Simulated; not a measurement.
**Tl2S with a Tl vacancy: gradients before and after relaxing the atoms**

Start: a cell of Tl2S (space group R3) built from a structure deposited in the COD, with all atoms left at the host's positions.

```
CELL_PARAMETERS angstrom
6.07500 3.50740 6.06333
-6.07500 3.50740 6.06333
0.00000 -7.01481 6.06333
ATOMIC_POSITIONS crystal
Tl 0.04760 0.99920 0.71890
Tl 0.71890 0.04760 0.99920
Tl 0.99920 0.71890 0.04760
Tl 0.37160 0.34110 0.99660
Tl 0.99660 0.37160 0.34110
Tl 0.34110 0.99660 0.37160
Tl 0.70730 0.66620 0.32890
Tl 0.32890 0.70730 0.66620
Tl 0.66620 0.32890 0.70730
Tl 0.34530 0.96990 0.99860
Tl 0.99860 0.34530 0.96990
Tl 0.96990 0.99860 0.34530
Tl 0.33580 0.62450 0.29350
Tl 0.29350 0.33580 0.62450
Tl 0.95620 0.62620 0.67260
Tl 0.67260 0.95620 0.62620
Tl 0.62620 0.67260 0.95620
S 0.03650 0.03650 0.03650
S 0.30783 0.30783 0.30783
S 0.64057 0.64057 0.64057
S 0.02940 0.68740 0.36390
S 0.36390 0.02940 0.68740
S 0.68740 0.36390 0.02940
S 0.97920 0.30420 0.65660
S 0.65660 0.97920 0.30420
S 0.30420 0.65660 0.97920
```

Atoms are numbered from 1 in the order listed; like atoms form one site, named after its first atom.

The numbers come from a DFT calculation (PBE, plane waves and PAW, scalar-relativistic, 420 eV cutoff, Γ-centred 2×2×2 k-points, Fermi–Dirac smearing 0.01 eV, cell charge -1).

The largest force at the start is 0.32 eV/Å. Relaxing the ions at fixed cell moves them by 0.290 Å at most (atom 20, S) and 0.186 Å rms. End positions:

```
CELL_PARAMETERS angstrom
6.07500 3.50740 6.06333
-6.07500 3.50740 6.06333
0.00000 -7.01481 6.06333
ATOMIC_POSITIONS crystal
Tl 0.05108 0.00001 0.74107
Tl 0.73056 0.06103 0.01129
Tl 0.99532 0.73811 0.05587
Tl 0.37416 0.33561 0.99488
Tl 0.97306 0.37082 0.35236
Tl 0.35425 0.99222 0.37188
Tl 0.70409 0.66640 0.30864
Tl 0.31535 0.70950 0.65767
Tl 0.66995 0.31897 0.70579
Tl 0.36057 0.96119 0.00504
Tl 0.99255 0.36504 0.97443
Tl 0.96981 0.00073 0.36311
Tl 0.34875 0.59807 0.28470
Tl 0.30347 0.33678 0.60539
Tl 0.94017 0.62900 0.67167
Tl 0.67591 0.94750 0.62636
Tl 0.62548 0.67530 0.93212
S 0.05123 0.05198 0.05378
S 0.28107 0.29895 0.30212
S 0.62602 0.62936 0.61960
S 0.03681 0.68209 0.37080
S 0.37159 0.02883 0.69133
S 0.67754 0.37683 0.01771
S 0.98935 0.30403 0.66748
S 0.66498 0.97819 0.30973
S 0.29799 0.65556 0.97499
```

```json
{"site": "Tl6", "atom": "6", "moved (Å)": "0.123", "first shell before": "3 S at 2.84–3.03 Å", "first shell after": "3 S at 2.83–3.06 Å", "V_zz before (10²¹ V/m²)": "13.37", "η before": "0.76"}
{"site": "Tl9", "atom": "9", "moved (Å)": "0.096", "first shell before": "3 S at 2.85–3.09 Å", "first shell after": "3 S at 2.86–3.03 Å", "V_zz before (10²¹ V/m²)": "10.53", "η before": "0.88"}
{"site": "Tl11", "atom": "11", "moved (Å)": "0.192", "first shell before": "3 S at 2.82–3.02 Å", "first shell after": "3 S at 2.88–2.98 Å", "V_zz before (10²¹ V/m²)": "15.09", "η before": "0.76"}
{"site": "Tl12", "atom": "12", "moved (Å)": "0.169", "first shell before": "3 S at 2.82–3.02 Å", "first shell after": "3 S at 2.85–2.98 Å", "V_zz before (10²¹ V/m²)": "10.32", "η before": "0.96"}
{"site": "Tl13", "atom": "13", "moved (Å)": "0.275", "first shell before": "3 S at 2.82–2.97 Å", "first shell after": "3 S at 2.91–2.94 Å", "V_zz before (10²¹ V/m²)": "-12.90", "η before": "0.69"}
{"site": "Tl15", "atom": "15", "moved (Å)": "0.148", "first shell before": "3 S at 2.84–2.99 Å", "first shell after": "3 S at 2.80–3.02 Å", "V_zz before (10²¹ V/m²)": "-12.15", "η before": "0.66"}
{"site": "Tl16", "atom": "16", "moved (Å)": "0.082", "first shell before": "3 S at 2.84–2.99 Å", "first shell after": "3 S at 2.82–3.06 Å", "V_zz before (10²¹ V/m²)": "-10.87", "η before": "0.74"}
{"site": "S18", "atom": "18", "moved (Å)": "0.288", "first shell before": "6 Tl at 2.82–3.00 Å", "first shell after": "6 Tl at 2.85–3.04 Å", "V_zz before (10²¹ V/m²)": "-1.31", "η before": "0.25"}
{"site": "S19", "atom": "19", "moved (Å)": "0.286", "first shell before": "5 Tl at 2.84–2.97 Å", "first shell after": "5 Tl at 2.83–2.92 Å", "V_zz before (10²¹ V/m²)": "-4.12", "η before": "0.11"}
{"site": "S20", "atom": "20", "moved (Å)": "0.290", "first shell before": "6 Tl at 2.85–2.97 Å", "first shell after": "6 Tl at 2.86–3.06 Å", "V_zz before (10²¹ V/m²)": "1.26", "η before": "0.96"}
{"site": "S21", "atom": "21", "moved (Å)": "0.103", "first shell before": "6 Tl at 2.82–3.09 Å", "first shell after": "6 Tl at 2.80–3.24 Å", "V_zz before (10²¹ V/m²)": "-2.21", "η before": "0.71"}
{"site": "S23", "atom": "23", "moved (Å)": "0.175", "first shell before": "5 Tl at 2.84–3.09 Å", "first shell after": "5 Tl at 2.76–3.03 Å", "V_zz before (10²¹ V/m²)": "-4.01", "η before": "0.43"}
{"site": "S24", "atom": "24", "moved (Å)": "0.147", "first shell before": "6 Tl at 2.80–3.02 Å", "first shell after": "6 Tl at 2.80–2.99 Å", "V_zz before (10²¹ V/m²)": "-1.83", "η before": "0.92"}
{"site": "S25", "atom": "25", "moved (Å)": "0.098", "first shell before": "5 Tl at 2.80–3.02 Å", "first shell after": "5 Tl at 2.77–2.98 Å", "V_zz before (10²¹ V/m²)": "-3.99", "η before": "0.47"}
```

Problem. How do the gradients change?

Solution. 

```csv
site,atom,V_zz after,η after,change of V_zz
Tl6,6,13.44,0.29,+0.07
Tl9,9,-9.91,0.98,–
Tl11,11,10.04,0.65,-5.05
Tl12,12,-9.68,0.76,–
Tl13,13,-11.52,0.03,+1.38
Tl15,15,-16.51,0.27,-4.36
Tl16,16,-13.58,0.92,-2.71
S18,18,-1.87,0.30,-0.56
S19,19,-3.21,0.39,+0.91
S20,20,-1.43,0.66,–
S21,21,2.59,0.85,–
S23,23,-4.08,0.60,-0.07
S24,24,2.00,0.60,–
S25,25,-3.73,0.54,+0.26
```

The largest change of V_zz along a kept axis is on Tl11, from 15.09 to 10.04. The whole tensor moves most on Tl13, by 7.76 along its most changed direction. In per cent, |V_zz| changes by -34 to +36 on Tl, -22 to +43 on S (all sites that start above 0.5, bar those whose gradient vanishes or changes sign or whose main axis turns by over 40°). Where |V_zz| stays above 0.1 and the axes keep their order, η moves most on Tl13, from 0.69 to 0.03. On S18 V_xx and V_yy change places (or their axes turn by over 50°), so the two values of η hide a larger change. On Tl9, Tl12, S21, S24, S20 the largest principal value lies along another axis in the second run, so the two V_zz can't be compared directly. The table leaves out 12 of the 26 sites, with |V_zz| up to 22.62; their tensors move by 5.94 at most along any direction. The statements above cover all sites. The host's own positions weren't relaxed first, so part of the change far from the defect can be the host's relaxation.

The defect repeats with the cell of 26 atoms, so it feels its images: sites between two images don't show the values beside a lone defect, and zeros or small values of η there can come from the images' arrangement. S and Tl carry a gradient in the pure host already, so the values there aren't the defect's effect alone. A uniform background compensates the cell's charge. Spin–orbit coupling is left out, which by the program's warning shifts gradients at and beside heavy atoms such as Tl by some per cent, and by up to a factor of two.
Before: The neighbours have not yet relaxed around the defect (largest force 0.32 eV/Å), so a real crystal will differ.

Timing: of two timed runs behind this (inputs of 26 atoms), the shorter needed 98 s of wall time and the longer 6.5 min, on one thread of Arm Neoverse V2. Launch command: `dft run input.yaml --threads 1 --pin off --max-ram 3072MiB --backend cpu --events-out ev --progress --plain --runs-dir out`. The machines were shared, and the program was a development build.
